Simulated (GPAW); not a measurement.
# CrB2 (P6/mmm) in GPAW: single point with PBEsol

Aim: the single point of CrB2 with PBEsol.

All numbers are computed with GPAW 26.7.0; they aren't measurements. Logs are shortened: lines on timing, memory, paths and dates and some standing lists are left out, and cuts for length are marked. The log counts tension as positive stress, the text compression.

### Step 1. Starting point

The structure is hexagonal, space group P6/mmm (No. 191). The conventional cell has a = 2.970 Å, b = 2.970 Å, c = 3.070 Å, α = 90.00°, β = 90.00°, γ = 120.00°. Cr (site symmetry 6/mmm) has 12 B at 2.30 Å as nearest neighbours. B (site symmetry -6m2) is surrounded by 3 B at 1.71 Å.

### Step 2. Single point, PBEsol, collinear spin, ferromagnetic start

The input, run.py:

```python
from ase.dft.bandgap import bandgap
from ase.io import read, write
from ase.units import GPa
from gpaw import GPAW, PW, setup_paths

setup_paths.insert(0, '.')

atoms = read('CrB2.cif')
atoms.set_initial_magnetic_moments([4.0, 0.0, 0.0])

calc = GPAW(mode=PW(600),
            xc='PBEsol',
            kpts={'size': (8, 8, 7), 'gamma': True},
            occupations={'name': 'fermi-dirac', 'width': 0.05},
            nbands=16,
            maxiter=120,
            txt='gpaw.txt')
atoms.calc = calc
energy = atoms.get_potential_energy()
forces = atoms.get_forces()
stress = atoms.get_stress()
calc.write('gs.gpw')
write('result.traj', atoms)
print(f'Energy: {energy:.6f} eV')
print('Forces (eV/A):')
print(forces.round(4))
print('Stress (GPa):', (stress / GPa).round(3))
print('Moments:', calc.get_magnetic_moments().round(3))
print('Fermi level:', round(calc.get_fermi_level(), 4), 'eV')
print(f'Gap: {bandgap(calc)[0]:.4f} eV, direct: {bandgap(calc, direct=True)[0]:.4f} eV')
```

The input, CrB2.cif:

```cif
data_CrB2
_cell_length_a 2.97000000
_cell_length_b 2.97000000
_cell_length_c 3.07000000
_cell_angle_alpha 90.00000000
_cell_angle_beta 90.00000000
_cell_angle_gamma 120.00000000
_space_group_name_H-M_alt 'P6/mmm'
_space_group_name_Hall '-P 6 2'
_space_group_IT_number 191
loop_
_space_group_symop_operation_xyz
'x,y,z'
'-x,-y,-z'
'x-y,x,z'
'-x+y,-x,-z'
'-y,x-y,z'
'y,-x+y,-z'
'-x,-y,z'
'x,y,-z'
'-x+y,-x,z'
'x-y,x,-z'
'y,-x+y,z'
'-y,x-y,-z'
'-y,-x,-z'
'y,x,z'
'-x,-x+y,-z'
'x,x-y,z'
'-x+y,y,-z'
'x-y,-y,z'
'y,x,-z'
'-y,-x,z'
'x,x-y,-z'
'-x,-x+y,z'
'x-y,-y,-z'
'-x+y,y,z'
loop_
_atom_site_label
_atom_site_type_symbol
_atom_site_symmetry_multiplicity
_atom_site_Wyckoff_symbol
_atom_site_fract_x
_atom_site_fract_y
_atom_site_fract_z
_atom_site_occupancy
Cr1 Cr 1 a 0.0000000000 0.0000000000 0.0000000000 1
B1 B 2 d 0.6666666667 0.3333333333 0.5000000000 1
```

Potentials or basis: PAW data sets generated in the run's folder for this functional, pw.

The run is started by

```
gpaw-setup -f PBEsol B Cr
OMP_NUM_THREADS=1 python run.py
```

gpaw.txt:

```text
__  _  _
 | _ |_)|_||  |
 |__||  | ||/\| - 26.7.0

Input parameters:
  mode=PW(ecut=600.0),
  kpts=MonkhorstPack(size=(8, 8, 7), gamma=True),
  maxiter=120,
  nbands=16,
  occupations=Occupations(name='fermi-dirac', width=0.05),
  xc=XC(name='PBEsol')

Diagonalizing LCAO Hamiltonian
Converting LCAO to pw mode

        B
           B

       Cr

Atoms  # Å, Bohr magnetons
|   | symbol |         x |        y |        z |    initial magnetic moments |
|---|--------|-----------|----------|----------|-----------------------------|
| 0 |     Cr |  0.000000 | 0.000000 | 0.000000 | ( 0.0000,  0.0000,  4.0000) |
| 1 |      B |  1.485000 | 0.857365 | 1.535000 | ( 0.0000,  0.0000,  0.0000) |
| 2 |      B | -0.000000 | 1.714730 | 1.535000 | ( 0.0000,  0.0000,  0.0000) |

Unit cell  # Å
| periodic |         x |        y |        z |  lengths |     angles |
|----------|-----------|----------|----------|----------|------------|
|      yes |  2.970000 | 0.000000 | 0.000000 | 2.970000 |  90.000000 |
|      yes | -1.485000 | 2.572095 | 0.000000 | 2.970000 |  90.000000 |
|      yes |  0.000000 | 0.000000 | 3.070000 | 3.070000 | 120.000000 |

Number of symmetries: 24
Symmetry operations  # r_c * U_cc + t_c -> r_c
|    | kind |            matrix            |
|----|------|------------------------------|
|  0 |  σ   |  1, 1, 0,  0,-1, 0,  0, 0, 1 |
|  1 |  C2  |  1, 1, 0,  0,-1, 0,  0, 0,-1 |
|  2 |  C6  |  1, 1, 0, -1, 0, 0,  0, 0, 1 |
|  3 |  S6  |  1, 1, 0, -1, 0, 0,  0, 0,-1 |
|  4 |  E   |  1, 0, 0,  0, 1, 0,  0, 0, 1 |
|  5 |  σ   |  1, 0, 0,  0, 1, 0,  0, 0,-1 |
|  6 |  σ   |  1, 0, 0, -1,-1, 0,  0, 0, 1 |
|  7 |  C2  |  1, 0, 0, -1,-1, 0,  0, 0,-1 |
|  8 |  σ   |  0, 1, 0,  1, 0, 0,  0, 0, 1 |
|  9 |  C2  |  0, 1, 0,  1, 0, 0,  0, 0,-1 |
| 10 |  C3  |  0, 1, 0, -1,-1, 0,  0, 0, 1 |
| 11 |  S3  |  0, 1, 0, -1,-1, 0,  0, 0,-1 |
| 12 |  C6  |  0,-1, 0,  1, 1, 0,  0, 0, 1 |
| 13 |  S6  |  0,-1, 0,  1, 1, 0,  0, 0,-1 |
| 14 |  σ   |  0,-1, 0, -1, 0, 0,  0, 0, 1 |
| 15 |  C2  |  0,-1, 0, -1, 0, 0,  0, 0,-1 |
| 16 |  σ   | -1, 0, 0,  1, 1, 0,  0, 0, 1 |
| 17 |  C2  | -1, 0, 0,  1, 1, 0,  0, 0,-1 |
| 18 |  C2  | -1, 0, 0,  0,-1, 0,  0, 0, 1 |
| 19 |  i   | -1, 0, 0,  0,-1, 0,  0, 0,-1 |
| 20 |  C3  | -1,-1, 0,  1, 0, 0,  0, 0, 1 |
| 21 |  S3  | -1,-1, 0,  1, 0, 0,  0, 0,-1 |
| 22 |  σ   | -1,-1, 0,  0, 1, 0,  0, 0, 1 |
| 23 |  C2  | -1,-1, 0,  0, 1, 0,  0, 0,-1 |

BZ-sampling:
  Number of BZ points: 448
  Number of IBZ points: 40

  Monkhorst-Pack size: [8, 8, 7]
  Monkhorst-Pack shift: [0.0625, 0.0625, 0.0]

K-points  # in reciprocal-cell coordinates
|     |                                coordinates |     weight |
[... 74 lines left out ...]
      filter: 1.14  # [Å]
      core: 1.42  # [Å]
    projectors
    | kind |    occ | energy [eV] | rcut [Å] |
    |------|--------|-------------|----------|
    |   2s |  2.000 |      -9.361 |    0.635 |
    |   2p |  1.000 |      -3.555 |    0.635 |
    |    s |        |      17.850 |    0.635 |
    |    p |        |      23.657 |    0.635 |
    |    d |        |       0.000 |    0.635 |

    Using partial waves for B as LCAO basis

Reference energy: -29884.838803  # eV

eigensolver:
  PPCG
  Converge bands: occupied
  niter=2

density mixing:
  MSR1-Mixer
  Pratt-step length: 0.05
  Maximum mixing coefficient: 0.75
  Old densities: 10
  SVD Regularization: 0.005
  Good broyden scale: 1.0
  Trust region scale: 1.0
  Backstep threshold: 4.0
  History deletion threshold: 6.0
  Fourier metric: weight=20.0, sigma=0.015

occupation numbers:
  Fermi-Dirac:
    width: 0.0500  # eV

poisson solver:
  ecut: 4800.0  # eV

xc functional:
  name: PBEsol with 2 nearest neighbor stencil

convergence criteria:
- Maximum [total energy] change in last 3 cyles: 0.0005 eV / valence electron
- Maximum integral of absolute [dens]ity change: 0.0001 electrons / valence electron
- Maximum integral of absolute [eigenst]ate change: 4e-08 eV^2 / valence electron
maximum number of iterations: 120

SCF iterations
|iter     | |      energy | eigst |  dens |  magmom |
|---------|-|-------------|-------|-------|---------|
|iter:   1| |  -25.441535 | +0.26 |       |  +3.9958|
|iter:   2| |  -25.243098 | -1.71 | -0.54 |  +3.8976|
|iter:   3| |  -25.092805 | -1.65 | -0.59 |  +3.1239|
|iter:   4| |  -25.224287 | -2.41 | -0.91 |  +2.4958|
|iter:   5| |  -25.285103 | -2.72 | -1.14 |  +1.9621|
|iter:   6| |  -25.288601 | -2.41 | -1.49 |  +0.7902|
|iter:   7| |  -25.321916 | -2.95 | -1.31 |  +1.1464|
|iter:   8| |  -25.325235 | -3.81 | -1.82 |  +1.1953|
|iter:   9| |  -25.326063c| -4.47 | -2.28 |  +1.2047|
|iter:  10| |  -25.326262c| -5.03 | -2.97 |  +1.1770|
|iter:  11| |  -25.326281c| -6.17 | -3.61 |  +1.1724|
|iter:  12| |  -25.326278c| -7.27 | -3.88 |  +1.1738|
|iter:  13| |  -25.326275c| -7.87c| -4.37c|  +1.1748|

Converged in 13 steps
Energy contributions relative to reference atoms: (reference = -29884.838803)

Energy contributions:
  Kinetic:          -2.712380
  Coulomb:          -0.171154
  Zero:              0.240355
  External:          0.000000
  Xc:              -22.674787
  Entropy:          -0.016617
  Spinorbit:         0.000000
  ----------------------------
  Free energy:     -25.334584
  Extrapolated:    -25.326275

dipole moment: (-3.641073, -6.306523, -7.527335)  # |e|*Ang

Total magnetic moment: (0.000000, 0.000000, 1.174787)

Local magnetic moments
|        x |        y |         z |
|----------|----------|-----------|
| 0.000000 | 0.000000 |  1.149737 |  # Cr   0
| 0.000000 | 0.000000 | -0.007602 |  # B    1
| 0.000000 | 0.000000 | -0.007602 |  # B    2

Fermi level: 11.895
Eigenvalues  # (at kpt = [0.000, 0.000, 0.000])
| band index |      eig [eV] | occ [0-1] |      eig [eV] | occ [0-1] |
|------------|---------------|-----------|---------------|-----------|
|          0 |        -2.798 |     1.000 |        -2.732 |     1.000 |
|          1 |         8.093 |     1.000 |         8.511 |     1.000 |
|          2 |         8.093 |     1.000 |         8.511 |     1.000 |
|          3 |         8.233 |     1.000 |         9.184 |     1.000 |
|          4 |         9.156 |     1.000 |         9.370 |     1.000 |
|          5 |        11.415 |     1.000 |        12.269 |     0.001 |
|          6 |        11.415 |     1.000 |        12.269 |     0.001 |
|          7 |        13.982 |     0.000 |        14.604 |     0.000 |
|          8 |        13.983 |     0.000 |        14.605 |     0.000 |
|          9 |        17.170 |     0.000 |        17.245 |     0.000 |
|         10 |        17.170 |     0.000 |        17.245 |     0.000 |
|         11 |        19.292 |     0.000 |        19.250 |     0.000 |
|         12 |        19.860 |     0.000 |        20.524 |     0.000 |
|         13 |        22.028 |     0.000 |        21.955 |     0.000 |
|        ... |               |           |               |           |
|         15 |        22.962 |     0.000 |        23.760 |     0.000 |

No gap
No difference between direct/indirect transitions

Forces  # eV/Ang
|        x |        y |       z |
|----------|----------|---------|
|  0.00000 | -0.00000 | 0.00000 |  # Cr   0
|  0.00000 | -0.00000 | 0.00000 |  # B    1
| -0.00000 | -0.00000 | 0.00000 |  # B    2

Stress tensor  # eV/Ang^3
|        x |         y |        z |
|----------|-----------|----------|
| 0.050367 | -0.000000 | 0.000000 |
| 0.000000 |  0.050367 | 0.000000 |
| 0.000000 |  0.000000 | 0.082406 |

# Writing to gs.gpw (mode='')
```

stdout:

```text
Energy: -25.326275 eV
Forces (eV/A):
[[ 0. -0.  0.]
 [ 0. -0.  0.]
 [-0. -0.  0.]]
Stress (GPa): [ 8.07   8.07  13.203  0.     0.    -0.   ]
Moments: [ 1.15  -0.008 -0.008]
Fermi level: 11.8945 eV
Gap: 0.0000 eV, direct: 0.0000 eV
```

Run time: 21 s. Hardware: 1 thread of AMD EPYC 9R45 (Zen 5), shared host; peak memory 0.16 GiB.

Results:

| Quantity | Value |
| --- | --- |
| Free energy | -25.3346 eV |
| Pressure | -9.8 GPa |
| Band gap on the k mesh | none (metal or under the smearing width) |
| Net moment | 1.17 μB per cell |
| Site moments | Cr +1.15; B -0.01 μB |

Levels at points of the mesh, in eV from the Fermi level:
Spin up:
| k point | band 5 | band 6 | band 7 | band 8 | band 9 | band 10 |
| --- | --- | --- | --- | --- | --- | --- |
| (0.00, 0.00, 0.00) | -2.74 | -0.48 | -0.48 | 2.09 | 2.09 | 5.28 |
| (0.50, 0.50, 0.00) | -3.74 | -0.85 | -0.05 | 0.44 | 3.46 | 5.69 |
Spin down:
```csv
k point,band 1,band 2,band 3,band 4,band 5,band 6,band 7,band 8,band 9,band 10
"(0.00, 0.00, 0.00)",-14.63,-3.38,-3.38,-2.71,-2.52,0.37,0.37,2.71,2.71,5.35
"(0.50, 0.50, 0.00)",-10.28,-10.28,-4.01,-3.64,-2.84,-0.03,1.07,1.82,3.47,6.16
```

Caveat: the cutoff is short for stress and forces, so pressures can be off by a GPa or more; the moment fell far below its start of 4 μB, so a state of higher moment may lie lower in energy; a cell with one magnetic atom can't hold antiferromagnetic order, which such compounds often take.
